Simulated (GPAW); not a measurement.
# HgTe (I-4m2) in GPAW: relaxation of cell and atoms with r2SCAN

Aim: the relaxation of cell and atoms of HgTe with r2SCAN.

Everything below comes from runs of GPAW 26.7.0. Logs are shortened: lines on timing, memory, paths and dates and some standing lists are left out, and cuts for length are marked. The log counts tension as positive stress, the text compression.

**1. The structure**

It takes space group I-4m2 (No. 119, tetragonal). The conventional cell has a = 6.091 Å, b = 6.091 Å, c = 3.119 Å, α = 90.00°, β = 90.00°, γ = 90.00°. Hg (site symmetry -4m2) has 2 Hg at 3.12 Å and 4 Te at 3.14 Å as nearest neighbours. Te (site symmetry -4m2) has 2 Te at 3.12 Å and 4 Hg at 3.14 Å as nearest neighbours.

Measurements of this composition are mostly on another form, of space group No. 216.

**2. Relaxation of cell and atoms, r2SCAN**

run.py reads:

```python
from ase.filters import FrechetCellFilter
from ase.io import write
from ase.optimize import BFGS
from ase.spacegroup import crystal
from gpaw import GPAW, PW

# Hg 2d
# Te 2a
atoms = crystal(['Hg', 'Te'],
                basis=[[0.0, 0.5, 0.75],
                       [0.0, 0.0, 0.0]],
                spacegroup=119, setting=1,  # I-4m2
                cellpar=[6.091206, 6.091206, 3.11882, 90.0, 90.0, 90.0],
                primitive_cell=True)

calc = GPAW(mode=PW(600),
            xc='MGGA_X_R2SCAN+MGGA_C_R2SCAN',
            kpts={'size': (7, 7, 7), 'gamma': True},
            occupations={'name': 'fermi-dirac', 'width': 0.05},
            nbands=18,
            convergence={'density': 1e-06, 'energy': 1e-06, 'eigenstates': 1e-10},
            maxiter=150,
            txt='gpaw.txt')
atoms.calc = calc
opt = BFGS(FrechetCellFilter(atoms), trajectory='relax.traj', logfile='-')
done = opt.run(fmax=0.05, steps=40)
calc.write('gs.gpw')
write('result.traj', atoms)
print('Converged:', done)
print('Cell:', atoms.cell.cellpar().round(4))
print('Volume:', round(atoms.get_volume(), 4))
print(atoms.get_scaled_positions().round(5))
```

Potentials or basis: GPAW PAW data sets (gpaw-data 1.2.1), pw.

Run with:

```bash
> OMP_NUM_THREADS=1 python run.py
```

gpaw.txt:

```text
__  _  _
 | _ |_)|_||  |
 |__||  | ||/\| - 26.7.0

Input parameters:
  mode=PW(ecut=600.0),
  convergence={'density': 1e-06, 'energy': 1e-06, 'eigenstates': 1e-10},
  kpts=MonkhorstPack(size=(7, 7, 7), gamma=True),
  maxiter=150,
  nbands=18,
  occupations=Occupations(name='fermi-dirac', width=0.05),
  xc=XC(name='MGGA_X_R2SCAN+MGGA_C_R2SCAN')

Diagonalizing LCAO Hamiltonian
Converting LCAO to pw mode

       Te     Hg

Atoms  # Å, Bohr magnetons
|   | symbol |        x |        y |        z |    initial magnetic moments |
|---|--------|----------|----------|----------|-----------------------------|
| 0 |     Hg | 3.045603 | 0.000000 | 0.779705 | ( 0.0000,  0.0000,  0.0000) |
| 1 |     Te | 0.000000 | 0.000000 | 0.000000 | ( 0.0000,  0.0000,  0.0000) |

Unit cell  # Å
| periodic |         x |         y |         z |  lengths |     angles |
|----------|-----------|-----------|-----------|----------|------------|
|      yes | -3.045603 |  3.045603 |  1.559410 | 4.580737 |  96.655021 |
|      yes |  3.045603 | -3.045603 |  1.559410 | 4.580737 |  96.655021 |
|      yes |  3.045603 |  3.045603 | -1.559410 | 4.580737 | 140.194129 |
[... 206 lines left out ...]
Stress tensor  # eV/Ang^3
|         x |         y |         z |
|-----------|-----------|-----------|
| -0.001207 |  0.000000 | -0.000000 |
|  0.000000 | -0.001207 |  0.000000 |
| -0.000000 |  0.000000 |  0.024930 |

Forces  # eV/Ang
|        x |        y |       z |
|----------|----------|---------|
| -0.00000 | -0.00000 | 0.00000 |  # Hg   0
| -0.00000 |  0.00000 | 0.00000 |  # Te   1

Interpolating wave functions to new cell

       Te     Hg

Atoms  # Å, Bohr magnetons
|   | symbol |         x |         y |        z |    initial magnetic moments |
|---|--------|-----------|-----------|----------|-----------------------------|
| 0 |     Hg |  3.046363 | -0.000000 | 0.775699 | ( 0.0000,  0.0000,  0.0000) |
| 1 |     Te | -0.000000 | -0.000000 | 0.000000 | ( 0.0000,  0.0000,  0.0000) |

Unit cell  # Å
| periodic |         x |         y |         z |  lengths |     angles |
|----------|-----------|-----------|-----------|----------|------------|
|      yes | -3.046363 |  3.046363 |  1.551397 | 4.579027 |  96.591446 |
|      yes |  3.046363 | -3.046363 |  1.551397 | 4.579027 |  96.591446 |
|      yes |  3.046363 |  3.046363 | -1.551397 | 4.579027 | 140.391826 |
[... 203 lines left out ...]
No gap
No difference between direct/indirect transitions

Stress tensor  # eV/Ang^3
|         x |         y |        z |
|-----------|-----------|----------|
| -0.001837 |  0.000000 | 0.000000 |
|  0.000000 | -0.001837 | 0.000000 |
|  0.000000 |  0.000000 | 0.022534 |

Forces  # eV/Ang
|        x |       y |        z |
|----------|---------|----------|
|  0.00000 | 0.00000 |  0.00000 |  # Hg   0
| -0.00000 | 0.00000 | -0.00000 |  # Te   1

Interpolating wave functions to new cell

       Te     Hg

Atoms  # Å, Bohr magnetons
|   | symbol |         x |         y |         z |    initial magnetic moments |
|---|--------|-----------|-----------|-----------|-----------------------------|
| 0 |     Hg |  3.058336 |  0.000000 |  0.738964 | ( 0.0000,  0.0000,  0.0000) |
| 1 |     Te | -0.000000 | -0.000000 | -0.000000 | ( 0.0000,  0.0000,  0.0000) |

Unit cell  # Å
| periodic |         x |         y |         z |  lengths |     angles |
|----------|-----------|-----------|-----------|----------|------------|
|      yes | -3.058336 |  3.058336 |  1.477928 | 4.570680 |  96.001527 |
|      yes |  3.058336 | -3.058336 |  1.477928 | 4.570680 |  96.001527 |
|      yes |  3.058336 |  3.058336 | -1.477928 | 4.570680 | 142.268766 |
[... 147 lines left out ...]
|---------|-|-------------|-------|-------|
|iter:   1| |  -45.461573 | -0.02 |       |
|iter:   2| |  -35.920731 | -1.15 | -1.31 |
|iter:   3| |  -35.882628 | -2.71 | -1.45 |
|iter:   4| |  -35.841426 | -2.83 | -1.55 |
|iter:   5| |  -35.828354 | -2.81 | -1.79 |
|iter:   6| |  -35.827074 | -3.54 | -2.31 |
|iter:   7| |  -35.827321 | -4.69 | -2.79 |
|iter:   8| |  -35.827485 | -4.84 | -2.97 |
|iter:   9| |  -35.827471 | -6.24 | -3.22 |
|iter:  10| |  -35.827463c| -6.10 | -3.30 |
|iter:  11| |  -35.827465c| -6.13 | -3.50 |
|iter:  12| |  -35.827468c| -6.32 | -3.87 |
|iter:  13| |  -35.827468c| -8.35 | -5.23 |
|iter:  14| |  -35.827468c| -9.53 | -5.55 |
|iter:  15| |  -35.827468c|-10.54c| -5.93 |
|iter:  16| |  -35.827468c|-11.05c| -6.93c|

Converged in 16 steps
Energy contributions relative to reference atoms: (reference = -717946.462161)

Energy contributions:
  Kinetic:          29.792172
  Coulomb:         -23.967251
  Zero:             -2.353376
  External:          0.000000
  Xc:              -39.297801
  Entropy:          -0.002423
  Spinorbit:         0.000000
  ----------------------------
  Free energy:     -35.828679
  Extrapolated:    -35.827468
[... 27 lines left out ...]
Stress tensor  # eV/Ang^3
|         x |         y |         z |
|-----------|-----------|-----------|
| -0.004295 |  0.000000 | -0.000000 |
|  0.000000 | -0.004295 |  0.000000 |
| -0.000000 |  0.000000 | -0.019189 |

Forces  # eV/Ang
|        x |        y |       z |
|----------|----------|---------|
| -0.00000 | -0.00000 | 0.00000 |  # Hg   0
| -0.00000 |  0.00000 | 0.00000 |  # Te   1

Interpolating wave functions to new cell

       Te     Hg

Atoms  # Å, Bohr magnetons
|   | symbol |         x |        y |         z |    initial magnetic moments |
|---|--------|-----------|----------|-----------|-----------------------------|
| 0 |     Hg |  3.055059 | 0.000000 |  0.754762 | ( 0.0000,  0.0000,  0.0000) |
| 1 |     Te | -0.000000 | 0.000000 | -0.000000 | ( 0.0000,  0.0000,  0.0000) |

Unit cell  # Å
| periodic |         x |         y |         z |  lengths |     angles |
|----------|-----------|-----------|-----------|----------|------------|
|      yes | -3.055059 |  3.055059 |  1.509524 | 4.576618 |  96.245592 |
|      yes |  3.055059 | -3.055059 |  1.509524 | 4.576618 |  96.245592 |
|      yes |  3.055059 |  3.055059 | -1.509524 | 4.576618 | 141.482614 |
[... 207 lines left out ...]
Stress tensor  # eV/Ang^3
|         x |         y |         z |
|-----------|-----------|-----------|
| -0.003197 | -0.000000 |  0.000000 |
| -0.000000 | -0.003197 | -0.000000 |
|  0.000000 | -0.000000 |  0.003786 |

Forces  # eV/Ang
|       x |        y |       z |
|---------|----------|---------|
| 0.00000 | -0.00000 | 0.00000 |  # Hg   0
| 0.00000 | -0.00000 | 0.00000 |  # Te   1

Interpolating wave functions to new cell

       Te     Hg

Atoms  # Å, Bohr magnetons
|   | symbol |         x |        y |         z |    initial magnetic moments |
|---|--------|-----------|----------|-----------|-----------------------------|
| 0 |     Hg |  3.057770 | 0.000000 |  0.751806 | ( 0.0000,  0.0000,  0.0000) |
| 1 |     Te | -0.000000 | 0.000000 | -0.000000 | ( 0.0000,  0.0000,  0.0000) |

Unit cell  # Å
| periodic |         x |         y |         z |  lengths |     angles |
|----------|-----------|-----------|-----------|----------|------------|
|      yes | -3.057770 |  3.057770 |  1.503612 | 4.578292 |  96.192024 |
|      yes |  3.057770 | -3.057770 |  1.503612 | 4.578292 |  96.192024 |
|      yes |  3.057770 |  3.057770 | -1.503612 | 4.578292 | 141.653960 |
[... 206 lines left out ...]
Stress tensor  # eV/Ang^3
|         x |         y |         z |
|-----------|-----------|-----------|
| -0.002905 |  0.000000 |  0.000000 |
|  0.000000 | -0.002905 | -0.000000 |
|  0.000000 | -0.000000 |  0.000143 |

Forces  # eV/Ang
|        x |       y |        z |
|----------|---------|----------|
| -0.00000 | 0.00000 | -0.00000 |  # Hg   0
|  0.00000 | 0.00000 |  0.00000 |  # Te   1

Interpolating wave functions to new cell

       Te     Hg

Atoms  # Å, Bohr magnetons
|   | symbol |         x |        y |         z |    initial magnetic moments |
|---|--------|-----------|----------|-----------|-----------------------------|
| 0 |     Hg |  3.060906 | 0.000000 |  0.750756 | ( 0.0000,  0.0000,  0.0000) |
| 1 |     Te | -0.000000 | 0.000000 | -0.000000 | ( 0.0000,  0.0000,  0.0000) |

Unit cell  # Å
| periodic |         x |         y |         z |  lengths |     angles |
|----------|-----------|-----------|-----------|----------|------------|
|      yes | -3.060906 |  3.060906 |  1.501513 | 4.581793 |  96.165214 |
|      yes |  3.060906 | -3.060906 |  1.501513 | 4.581793 |  96.165214 |
|      yes |  3.060906 |  3.060906 | -1.501513 | 4.581793 | 141.739964 |
[... 206 lines left out ...]
Stress tensor  # eV/Ang^3
|         x |         y |         z |
|-----------|-----------|-----------|
| -0.002281 | -0.000000 | -0.000000 |
| -0.000000 | -0.002281 |  0.000000 |
| -0.000000 |  0.000000 | -0.001099 |

Forces  # eV/Ang
|       x |        y |        z |
|---------|----------|----------|
| 0.00000 | -0.00000 |  0.00000 |  # Hg   0
| 0.00000 |  0.00000 | -0.00000 |  # Te   1

Interpolating wave functions to new cell

       Te     Hg

Atoms  # Å, Bohr magnetons
|   | symbol |        x |        y |         z |    initial magnetic moments |
|---|--------|----------|----------|-----------|-----------------------------|
| 0 |     Hg | 3.066580 | 0.000000 |  0.750250 | ( 0.0000,  0.0000,  0.0000) |
| 1 |     Te | 0.000000 | 0.000000 | -0.000000 | ( 0.0000,  0.0000,  0.0000) |

Unit cell  # Å
| periodic |         x |         y |         z |  lengths |     angles |
|----------|-----------|-----------|-----------|----------|------------|
|      yes | -3.066580 |  3.066580 |  1.500501 | 4.589044 |  96.137356 |
|      yes |  3.066580 | -3.066580 |  1.500501 | 4.589044 |  96.137356 |
|      yes |  3.066580 |  3.066580 | -1.500501 | 4.589044 | 141.829510 |
[... 148 lines left out ...]
|iter:   1| |  -44.920965 | -0.99 |       |
|iter:   2| |  -35.835627 | -1.10 | -1.90 |
|iter:   3| |  -35.837909 | -3.17 | -2.53 |
|iter:   4| |  -35.837051 | -4.20 | -2.57 |
|iter:   5| |  -35.837035 | -5.81 | -3.20 |
|iter:   6| |  -35.836992 | -5.57 | -3.24 |
|iter:   7| |  -35.836979 | -6.86 | -3.22 |
|iter:   8| |  -35.836972c| -6.54 | -3.29 |
|iter:   9| |  -35.836974c| -7.39 | -3.39 |
|iter:  10| |  -35.836973c| -6.83 | -3.42 |
|iter:  11| |  -35.836975c| -7.75 | -3.54 |
|iter:  12| |  -35.836975c| -6.21 | -3.50 |
|iter:  13| |  -35.836977c| -6.69 | -3.86 |
|iter:  14| |  -35.836977c| -8.12 | -5.00 |
|iter:  15| |  -35.836977c| -8.68 | -5.31 |
|iter:  16| |  -35.836977c|-10.07c| -5.89 |
|iter:  17| |  -35.836977c|-10.34c| -6.52c|

Converged in 17 steps
Energy contributions relative to reference atoms: (reference = -717946.462161)

Energy contributions:
  Kinetic:          27.757195
  Coulomb:         -22.310485
  Zero:             -2.349260
  External:          0.000000
  Xc:              -38.933209
  Entropy:          -0.002437
  Spinorbit:         0.000000
  ----------------------------
  Free energy:     -35.838196
  Extrapolated:    -35.836977
[... 27 lines left out ...]
Stress tensor  # eV/Ang^3
|         x |         y |         z |
|-----------|-----------|-----------|
| -0.001018 |  0.000000 | -0.000000 |
|  0.000000 | -0.001018 |  0.000000 |
| -0.000000 |  0.000000 | -0.001484 |

Forces  # eV/Ang
|       x |        y |        z |
|---------|----------|----------|
| 0.00000 |  0.00000 |  0.00000 |  # Hg   0
| 0.00000 | -0.00000 | -0.00000 |  # Te   1

# Writing to gs.gpw (mode='')
```

It took 18 min on 1 thread of Arm Neoverse V2, shared host; peak memory 1 GiB.

What came out:

* Free energy: -35.8382 eV
* Relaxed volume: 28.22 Å³/atom
* Relaxed cell: a = 4.589 Å, b = 4.589 Å, c = 4.589 Å, α = 96.14°, β = 96.14°, γ = 141.83°
* Space group after relaxing (to 0.05 Å): I-4m2 (No. 119)
* Energy gained by relaxing: 16.2 meV/atom
* Ionic steps: 7
* Pressure after relaxing: 0.2 GPa
* Band gap on the k mesh: none (metal or under the smearing width)

Step by step:
| step | energy change (eV) | largest force (eV/Å) | pressure (GPa) | volume (Å³) |
| --- | --- | --- | --- | --- |
| 1 | 0.0000 | 0.0000 | -1.20 | 57.86 |
| 2 | -0.0071 | 0.0000 | -1.01 | 57.59 |
| 3 | -0.0228 | 0.0000 | 1.48 | 55.29 |
| 4 | -0.0309 | 0.0000 | 0.14 | 56.36 |
| 5 | -0.0318 | 0.0000 | 0.30 | 56.23 |
| 6 | -0.0320 | 0.0000 | 0.30 | 56.27 |
| 7 | -0.0323 | 0.0000 | 0.19 | 56.44 |

Final structure:
```
CELL_PARAMETERS angstrom
-3.06658 3.06658 1.50050
3.06658 -3.06658 1.50050
3.06658 3.06658 -1.50050
ATOMIC_POSITIONS crystal
Hg 0.25000 0.75000 0.50000
Te 0.00000 0.00000 0.00000
```

Levels at points of the mesh, in eV from the Fermi level:
| k point | band 8 | band 9 | band 10 | band 11 | band 12 | band 13 | band 14 |
| --- | --- | --- | --- | --- | --- | --- | --- |
| (0.00, 0.00, 0.00) | -6.75 | -6.75 | -3.69 | -2.98 | -2.98 | 4.33 | 4.70 |

Caveat: the real-space grid changes only in steps as the cell moves; the PAW data sets were made with another functional, which shifts forces and pressure a little; the program warned that so skewed a cell can give wrong results. Spin-orbit coupling is left out, which matters for the levels of Hg, Te.
